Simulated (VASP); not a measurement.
# A VASP 6.6.1 single-point calculation on AlGaN2

INCAR

```
LCHARG = .FALSE.
LREAL = .FALSE.
PREC = Accurate
SIGMA = 0.02
ENCUT = 520
ISIF = 2
ALGO = Conjugate
GGA = PE
NSW = 0
LWAVE = .FALSE.
ISMEAR = -1
EDIFF = 1E-7
NELM = 120
NBANDS = 21
MAXMIX = 5
LASPH = .TRUE.
IBRION = -1
```

KPOINTS

```
KPOINTS created by Atomic Simulation Environment
0
Gamma
8 8 6
0 0 0
```

POSCAR

```
Al Ga N
 1.0000000000000000
     3.2909988873999998    0.0000000000000000    0.0000000000000000
     0.0000000000000000    3.2909988873999998    0.0000000000000000
     0.0000000000000000    0.0000000000000000    4.6376654479999999
 Al  Ga  N
   1   1   2
Cartesian
  1.6454994436999997  1.6454994436999997  2.3188327240000000
  0.0000000000000000 -0.0000000000000000 -0.0000000000000000
  1.6454994436999997  0.0000000000000000  3.4268759948265397
 -0.0000000000000000  1.6454994436999997  1.2107894531734595
```

The recommended PBE PAW datasets give the neutral cell 26 valence electrons.

Command

```
mpirun -np 1 vasp_std
```

Q: Predict the outcome of this run.

A: It converged. Results: gap between bands v and c on the k mesh 1.85 eV; least direct gap on the k mesh 1.85 eV; pressure -16.4 GPa; largest force 0.11 eV/Å. Band v is the last that the valence electrons fill when counted band by band, and c is the next.

OSZICAR

```
N       E                     dE             d eps       ncg     rms           ort
DAV:   1     0.174450712345E+03    0.17445E+03   -0.13116E+04  1260   0.196E+03
DAV:   2    -0.869040754990E+01   -0.18314E+03   -0.17123E+03  1260   0.405E+02
DAV:   3    -0.300777106179E+02   -0.21387E+02   -0.21121E+02  1260   0.108E+02
DAV:   4    -0.307187056670E+02   -0.64100E+00   -0.63968E+00  1260   0.205E+01
DAV:   5    -0.307334345044E+02   -0.14729E-01   -0.14728E-01  1260   0.290E+00
SDA:   6    -0.187034968424E+02    0.12030E+02   -0.14728E-01  1260   0.361E+02   0.000E+00
CGA:   7    -0.258892793750E+02   -0.71858E+01   -0.71860E+01  1260   0.206E+01   0.195E+00
CGA:   8    -0.264058775409E+02   -0.51660E+00   -0.51865E+00  1260   0.845E+00  -0.296E-01
CGA:   9    -0.266403156442E+02   -0.23444E+00   -0.23554E+00  1260   0.137E+00  -0.113E-01
CGA:  10    -0.266744406582E+02   -0.34125E-01   -0.34119E-01  1260   0.341E-01   0.891E-04
CGA:  11    -0.266835106042E+02   -0.90699E-02   -0.90676E-02  1260   0.538E-02   0.391E-04
CGA:  12    -0.266848869823E+02   -0.13764E-02   -0.13763E-02  1260   0.134E-02   0.270E-05
CGA:  13    -0.266852924842E+02   -0.40550E-03   -0.40585E-03  1260   0.206E-03  -0.444E-05
CGA:  14    -0.266853485471E+02   -0.56063E-04   -0.56017E-04  1260   0.707E-04   0.115E-05
CGA:  15    -0.266853712898E+02   -0.22743E-04   -0.22608E-04  1260   0.137E-04   0.166E-05
CGA:  16    -0.266853753195E+02   -0.40297E-05   -0.40226E-05  1260   0.518E-05   0.168E-06
CGA:  17    -0.266853770117E+02   -0.16921E-05   -0.16880E-05  1260   0.133E-05   0.570E-07
CGA:  18    -0.266853773919E+02   -0.38026E-06   -0.37904E-06  1260   0.440E-06   0.473E-07
CGA:  19    -0.266853775692E+02   -0.17729E-06   -0.17896E-06  1260   0.180E-06  -0.126E-07
CGA:  20    -0.266853776309E+02   -0.61655E-07   -0.65242E-07  1260   0.850E-07  -0.355E-07
   1 F= -.26685378E+02 E0= -.26685378E+02  d E =-.588702E-11
```

On sound settings PBE gives a gap of 1.85 eV on its mesh and a pressure of -16.4 GPa for the intended cell.

Timing: the VASP run behind this (4 atoms in its input) took 44 s (wall time) on one MPI rank of Intel Xeon Platinum 8488C. The host was shared, so the time is rough.
